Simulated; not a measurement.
What a change of settings does to a run on SnTe

The cell is COD entry 9008726, as deposited and not checked against the literature; nothing was relaxed.

First run: DFT, PBE, all-electron PAW with datasets made for the crystal, scalar-relativistic.

Command: `dft run input.yaml --threads 1 --pin off --max-ram 2048MiB --backend cpu --events-out ev --progress --plain --runs-dir out` The run took 22 s on 1 thread of Intel(R) Xeon(R) Platinum 8259CL CPU @ 2.50GHz (Skylake/Cascade Lake) (shared host).

```yaml
crystal:
  lattice:
    - [0.0, 3.1565, 3.1565]
    - [3.1565, 0.0, 3.1565]
    - [3.1565, 3.1565, 0.0]
  atoms:
    - { symbol: Sn, position: [0.0, 0.0, 0.0] }
    - { symbol: Te, position: [0.5, 0.5, 0.5] }
kpoints:
  mp_grid: { grid: [11, 11, 11] }
  band_path:
    path:
      - [0.0, 0.0, 0.0]
      - [0.5, 0.0, 0.5]
      - [0.625, 0.25, 0.625]
      - [0.375, 0.375, 0.75]
      - [0.0, 0.0, 0.0]
      - [0.5, 0.5, 0.5]
      - [0.5, 0.25, 0.75]
      - [0.5, 0.0, 0.5]
    npoints: 8
scf:
  occupations: { method: fermi_dirac, width: 0.08 }
hamiltonian:
  xc: pbe
  pseudopotentials: { kind: all_electron, datasets: crystal }
output:
  forces: true
  stress: true
  eigenvalues: true
  efg: { contact_densities: true }
```

Result: converged; pressure 2.03 GPa; gap on the k mesh 0.42 eV (the mesh can miss the band edges); 7 SCF iterations.

No spin–orbit coupling, which matters for the heavy atoms here.

The input is then changed:

```diff
@@ -8,5 +8,5 @@
     - { symbol: Te, position: [0.5, 0.5, 0.5] }
 kpoints:
-  mp_grid: { grid: [11, 11, 11] }
+  mp_grid: { grid: [11, 11, 11], shift: [0.5, 0.5, 0.5] }
   band_path:
     path:
@@ -22,4 +22,5 @@
 scf:
   occupations: { method: fermi_dirac, width: 0.08 }
+  convergence: { dr2_threshold: 0.0001 }
 hamiltonian:
   xc: pbe
```

Predict the outcome of the changed run.

It converged; energy at zero smearing +0.1 meV/atom from the first run; pressure 2.03 GPa; gap on the k mesh 0.08 eV (the mesh can miss the band edges); 5 SCF iterations.
